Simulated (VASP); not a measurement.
# Hf3Si2 (P4/mbm) in VASP: single point with PBE+D3(BJ)

Aim: the single point of Hf3Si2 with PBE+D3(BJ).

All numbers are computed with VASP 6.6.1; they aren't measurements. Logs are shortened: lines on timing, memory, paths and dates and some standing lists are left out, and cuts for length are marked.

### 1 Starting point

Symmetry: P4/mbm, No. 127, tetragonal system. The conventional cell has a = 6.976 Å, b = 6.976 Å, c = 3.611 Å, α = 90.00°, β = 90.00°, γ = 90.00°. Hf (site symmetry m2m) is surrounded by 6 Si at 2.69 to 2.77 Å. Hf (site symmetry 4/m) has 4 Si at 2.76 Å and 8 Hf at 3.15 Å as nearest neighbours. Si (site symmetry m2m) is surrounded by 1 Si at 2.44 Å and 8 Hf at 2.69 to 2.77 Å.

The cell comes from a database or a generator and needn't be the stable form of this composition.

### 2 Single point, PBE+D3(BJ)

INCAR

```
ALGO = Fast ; EDIFF = 1E-6
ENCUT = 520 ; GGA = PE
ISIF = 2 ; ISMEAR = 0
IVDW = 12 ; LASPH = T
LCHARG = F ; LREAL = F
LWAVE = F ; NBANDS = 49
NELM = 100 ; PREC = Accurate
SIGMA = 0.1
```

KPOINTS

```
k-points
0
Gamma
  6 6 10
```

POSCAR

```
Hf3Si2
1.0
    6.9762151982      0.0000000000      0.0000000000
    0.0000000000      6.9762151982      0.0000000000
    0.0000000000      0.0000000000      3.6113887580
Hf Si
6 4
Direct
    0.6740018743      0.8259981257      0.5000000000
    0.8259981257      0.3259981257      0.5000000000
    0.3259981257      0.1740018743      0.5000000000
    0.1740018743      0.6740018743      0.5000000000
    0.5000000000      0.5000000000      0.0000000000
    0.0000000000      0.0000000000      0.0000000000
    0.6236059177      0.1236059177      0.0000000000
    0.8763940823      0.6236059177      0.0000000000
    0.1236059177      0.3763940823      0.0000000000
    0.3763940823      0.8763940823      0.0000000000
```

Potentials or basis: VASP PAW PBE potentials, release 64 (Hf_pv, Si).

On the command line:

```bash
$ cat potpaw_PBE.64/Hf_pv/POTCAR potpaw_PBE.64/Si/POTCAR > POTCAR
$ mpirun -np 1 vasp_std > vasp.out
```

OUTCAR:

```text
EDIFF = 1E-6
   ENCUT = 520
   GGA = PE
   ISIF = 2
   ISMEAR = 0
   IVDW = 12
   LASPH = T
   LREAL = F
   NELM = 100
   PREC = Accurate
 IVDW          = 12

 ion  position               nearest neighbor table
   1  0.674  0.826  0.500-   8 2.69   8 2.69  10 2.77   7 2.77   7 2.77  10 2.77   6 3.15   6 3.15
                             5 3.15   5 3.15   3 3.43   4 3.65   2 3.65   2 3.65   4 3.65
   2  0.826  0.326  0.500-   7 2.69   7 2.69   9 2.77   8 2.77   8 2.77   9 2.77   6 3.15   6 3.15
                             5 3.15   5 3.15   4 3.43   1 3.65   1 3.65   3 3.65   3 3.65
   3  0.326  0.174  0.500-   9 2.69   9 2.69  10 2.77  10 2.77   7 2.77   7 2.77   6 3.15   6 3.15
                             5 3.15   5 3.15   1 3.43   4 3.65   2 3.65   2 3.65   4 3.65
   4  0.174  0.674  0.500-  10 2.69  10 2.69   8 2.77   8 2.77   9 2.77   9 2.77   6 3.15   6 3.15
                             5 3.15   5 3.15   2 3.43   1 3.65   3 3.65   1 3.65   3 3.65
   5  0.500  0.500  0.000-   7 2.76   8 2.76   9 2.76  10 2.76   1 3.15   2 3.15   1 3.15   2 3.15
                             3 3.15   4 3.15   3 3.15   4 3.15
   6  0.000  0.000  0.000-   7 2.76   8 2.76   9 2.76  10 2.76   3 3.15   4 3.15   3 3.15   4 3.15
                             1 3.15   2 3.15   1 3.15   2 3.15
   7  0.624  0.124  0.000-  10 2.44   2 2.69   2 2.69   5 2.76   6 2.76   3 2.77   3 2.77   1 2.77
                             1 2.77
   8  0.876  0.624  0.000-   9 2.44   1 2.69   1 2.69   5 2.76   6 2.76   4 2.77   4 2.77   2 2.77
                             2 2.77
   9  0.124  0.376  0.000-   8 2.44   3 2.69   3 2.69   5 2.76   6 2.76   4 2.77   4 2.77   2 2.77
                             2 2.77
  10  0.376  0.876  0.000-   7 2.44   4 2.69   4 2.69   5 2.76   6 2.76   3 2.77   3 2.77   1 2.77
                             1 2.77

  LATTYP: Found a simple tetragonal cell.
 ALAT       =     6.9762151982
 C/A-ratio  =     0.5176716393

  Lattice vectors:

 A1 = (   6.9762151982,   0.0000000000,   0.0000000000)
 A2 = (   0.0000000000,   6.9762151982,   0.0000000000)
 A3 = (   0.0000000000,   0.0000000000,   3.6113887580)

Analysis of symmetry for initial positions (statically):
=====================================================================
 Subroutine PRICEL returns:
 Original cell was already a primitive cell.

 Routine SETGRP: Setting up the symmetry group for a
 simple tetragonal supercell.

 Subroutine GETGRP returns: Found 16 space group operations
 (whereof  8 operations were pure point group operations)
 out of a pool of 16 trial point group operations.

The static configuration has the point symmetry C_4h.
 The point group associated with its full space group is D_4h.

Analysis of symmetry for dynamics (positions and initial velocities):
=====================================================================
 Subroutine PRICEL returns:
 Original cell was already a primitive cell.

 Routine SETGRP: Setting up the symmetry group for a
 simple tetragonal supercell.

 Subroutine GETGRP returns: Found 16 space group operations
 (whereof  8 operations were pure point group operations)
 out of a pool of 16 trial point group operations.

The dynamic configuration has the point symmetry C_4h.
 The point group associated with its full space group is D_4h.

 Subroutine INISYM returns: Found 16 space group operations
 (whereof  8 operations are pure point group operations),
 and found     1 'primitive' translations

----------------------------------------------------------------------------------------

                                     Primitive cell

  volume of cell :     175.7575

  direct lattice vectors                    reciprocal lattice vectors
     6.976215198  0.000000000  0.000000000     0.143344202  0.000000000  0.000000000
     0.000000000  6.976215198  0.000000000     0.000000000  0.143344202  0.000000000
     0.000000000  0.000000000  3.611388758     0.000000000  0.000000000  0.276901787

  length of vectors
     6.976215198  6.976215198  3.611388758     0.143344202  0.143344202  0.276901787

  position of ions in fractional coordinates (direct lattice)
     0.674001874  0.825998126  0.500000000
     0.825998126  0.325998126  0.500000000
     0.325998126  0.174001874  0.500000000
     0.174001874  0.674001874  0.500000000
     0.500000000  0.500000000  0.000000000
[... 30 lines left out ...]
     0.023890700  0.000000000  0.000000000     0.166666667  0.000000000  0.000000000
     0.000000000  0.023890700  0.000000000     0.000000000  0.166666667  0.000000000
     0.000000000  0.000000000  0.027690179     0.000000000  0.000000000  0.100000000

  Length of vectors
     0.023890700  0.023890700  0.027690179

  Shift w.r.t. Gamma in fractional coordinates (k-lattice)
     0.000000000  0.000000000  0.000000000

 Subroutine IBZKPT returns following result:
 ===========================================

 Found     60 irreducible k-points:

 Following reciprocal coordinates:
            Coordinates               Weight
  0.000000  0.000000  0.000000      1.000000
  0.166667  0.000000  0.000000      4.000000
  0.333333  0.000000  0.000000      4.000000
  0.500000  0.000000  0.000000      2.000000
  0.166667  0.166667  0.000000      4.000000
  0.333333  0.166667  0.000000      8.000000
[... 16 lines left out ...]
  0.333333  0.000000  0.200000      8.000000
  0.500000  0.000000  0.200000      4.000000
 [... further k-points ...]
   k-points           NKPTS =     60   k-points in BZ     NKDIM =     60   number of bands    NBANDS=     49
   number of dos      NEDOS =    301   number of ions     NIONS =     10
   total plane-waves  NPLWV =  81648
   dimension x,y,z NGX =    54 NGY =   54 NGZ =   28
   dimension x,y,z NGXF=   108 NGYF=  108 NGZF=   56
   ions per type =               6   4
   NGX,Y,Z   is equivalent  to a cutoff of  12.87, 12.87, 12.89 a.u.
   NGXF,Y,Z  is equivalent  to a cutoff of  25.74, 25.74, 25.78 a.u.
 SYSTEM =  unknown system
   PREC   = accura    normal or accurate (medium, high low for compatibility)
   ISTART =      0    job   : 0-new  1-cont  2-samecut
   ICHARG =      2    charge: 1-file 2-atom 10-const
   ISPIN  =      1    spin polarized calculation?
   LNONCOLLINEAR =      F non collinear calculations
   LSORBIT =      F    spin-orbit coupling
   LASPH  =      T    aspherical Exc in radial PAW
   ENCUT  =  520.0 eV  38.22 Ry    6.18 a.u.  12.97 12.97  6.71*2*pi/ulx,y,z
   NELM   =    100;   NELMIN=  2; NELMDL= -5     # of ELM steps
   EDIFF  = 0.1E-05   stopping-criterion for ELM
   LREAL  =      F    real-space projection
   EDIFFG = 0.1E-04   stopping-criterion for IOM
   NSW    =      0    number of steps for IOM
   IBRION =     -1    ionic relax: 0-MD 1-quasi-New 2-CG
   NFREE  =      0    steps in history (QN), initial steepest desc. (CG)
   ISIF   =      2    stress and relaxation
   ISYM   =      2    0-nonsym 1-usesym 2-fastsym
   POTIM  = 0.5000    time-step for ionic-motion
   TEBEG  =    0.0;   TEEND  =   0.0 temperature during run
   PSTRESS=    0.0 pullay stress
   NELECT =      76.0000    total number of electrons
   NUPDOWN=      -1.0000    fix difference up-down
   EMIN   =  10.00;   EMAX   =-10.00  energy-range for DOS
   EFERMI =   0.00;   METHOD = LEGACY
   ISMEAR =     0;   SIGMA  =   0.10  broadening in eV -4-tet -1-fermi 0-gaus
   EFERMI_NEDOS =   21; number of points for ismear=-14 and -15
   IALGO  =     68    algorithm
   IMIX   =      4    mixing-type and parameters
     AMIX     =   0.40;   BMIX     =  1.00
     AMIX_MAG =   1.60;   BMIX_MAG =  1.00
  volume/ion in A,a.u.               =      17.58       118.61
  Fermi-wavevector in a.u.,A,eV,Ry     =   1.237964  2.339413 20.851677  1.532555
  Thomas-Fermi vector in A             =   2.372509
   LORBIT       =      0    0 simple, 1 ext, 2 COOP (PROOUT), +10 PAW based schemes
   GGA     = PE    functional components
   LHFCALC =     F    Hartree Fock is set to
   AEXX    =    0.0000 exact exchange contribution
   IVDW    =    12    specifies the selected vdW correction
   LEPSILON=     F    determine dielectric tensor
   LRPA    =     F    only Hartree local field effects (RPA)
 non-spin polarized calculation
 RMM-DIIS sequential band-by-band and
 Gauss-broadening in eV      SIGMA  =   0.10
  energy-cutoff  :      520.00
  volume of cell :      175.76
 maximum number of plane-waves:      4780
 NGX is ok and might be reduce to    54
   NGX = 25   NGY = 25   NGZ = 13

 number of electron      76.0000009 magnetization

 Free energy of the ion-electron system (eV)
  ---------------------------------------------------
  ext. energy  EPLUGINS =         0.00000000
  ---------------------------------------------------
  free energy    TOTEN  =       -89.17504999 eV

  energy without entropy =      -89.14115433  energy(sigma->0) =      -89.15810216

 E-fermi :   6.6934     XC(G=0): -11.6355

 val. band max:        6.6834388228   @ k =   0.5000   0.3333   0.1000
 cond. band min:       6.6978034567   @ k =   0.3333   0.1667   0.3000
 fundamental gap:      0.0143646339
 Fermi energy:         6.6934352578

 k-point     1 :       0.0000    0.0000    0.0000
  band No.  band energies     occupation
      1     -23.6448      2.00000
      2     -23.6448      2.00000
      3     -23.6026      2.00000
      4     -23.5109      2.00000
      5     -23.4826      2.00000
      6     -23.4413      2.00000
[... 1237 lines left out ...]
     48      10.1617      0.00000
     49      10.4980      0.00000

 [... further k-points ...]

------------------------ aborting loop because EDIFF is reached ----------------------------------------

 Edisp (eV)   -4.83537

 E8    (eV) :    -2.3899

  FORCE on cell =-STRESS in cart. coord.  units (eV):
  Direction    XX          YY          ZZ          XY          YZ          ZX
  --------------------------------------------------------------------------------------
  -------------------------------------------------------------------------------------
  Total      -0.21839    -0.21839    -0.15000     0.00000    -0.00000     0.00000
  in kB      -1.99078    -1.99078    -1.36739     0.00000    -0.00000     0.00000
  external pressure =       -1.78 kB  Pullay stress =        0.00 kB

 VOLUME and BASIS-vectors are now :
 -----------------------------------------------------------------------------
  energy-cutoff  :      520.00
  volume of cell :      175.76
      direct lattice vectors                 reciprocal lattice vectors
     6.976215198  0.000000000  0.000000000     0.143344202  0.000000000  0.000000000
     0.000000000  6.976215198  0.000000000     0.000000000  0.143344202  0.000000000
     0.000000000  0.000000000  3.611388758     0.000000000  0.000000000  0.276901787

 POSITION                                       TOTAL-FORCE (eV/Angst)
 -----------------------------------------------------------------------------------
      4.70198      5.76234      1.80569         0.002414     -0.002414      0.000000
      5.76234      2.27423      1.80569        -0.002414     -0.002414     -0.000000
      2.27423      1.21387      1.80569        -0.002414      0.002414     -0.000000
      1.21387      4.70198      1.80569         0.002414      0.002414     -0.000000
      3.48811      3.48811      0.00000         0.000000      0.000000     -0.000000
      0.00000      0.00000      0.00000         0.000000      0.000000     -0.000000
      4.35041      0.86230      0.00000        -0.003860     -0.003860     -0.000000
      6.11391      4.35041      0.00000         0.003860     -0.003860     -0.000000
      0.86230      2.62581      0.00000        -0.003860      0.003860      0.000000
      2.62581      6.11391      0.00000         0.003860      0.003860      0.000000
 -----------------------------------------------------------------------------------
    total drift:                                0.000000      0.000000     -0.000000

  FREE ENERGIE OF THE ION-ELECTRON SYSTEM (eV)
  ---------------------------------------------------
  free  energy   TOTEN  =       -94.0104196778 eV

  energy  without entropy=      -93.9765240196  energy(sigma->0) =      -93.99347185
```

It took 6.5 min on 1 thread of Intel Xeon 6975P-C (Granite Rapids), shared host; peak memory 0.53 GiB.

What came out:

```
Free energy                : -94.0104 eV
Pressure                   : -0.2 GPa
Largest force              : 0.005 eV/Å
Band gap on the k mesh     : none (metal or under the smearing width)
Dispersion energy per atom : -0.484 eV
```

Forces in eV/Å, atoms in the order of the input:
```
Hf   0.002 -0.002  0.000
Hf  -0.002 -0.002  0.000
Hf  -0.002  0.002  0.000
Hf   0.002  0.002  0.000
Hf   0.000  0.000  0.000
Hf   0.000  0.000  0.000
Si  -0.004 -0.004  0.000
Si   0.004 -0.004  0.000
Si  -0.004  0.004  0.000
Si   0.004  0.004  0.000
```

Caveat: pairwise dispersion overbinds metals, which lowers pressure and volume. The run has no spin-orbit coupling, so splittings on Hf are missing.
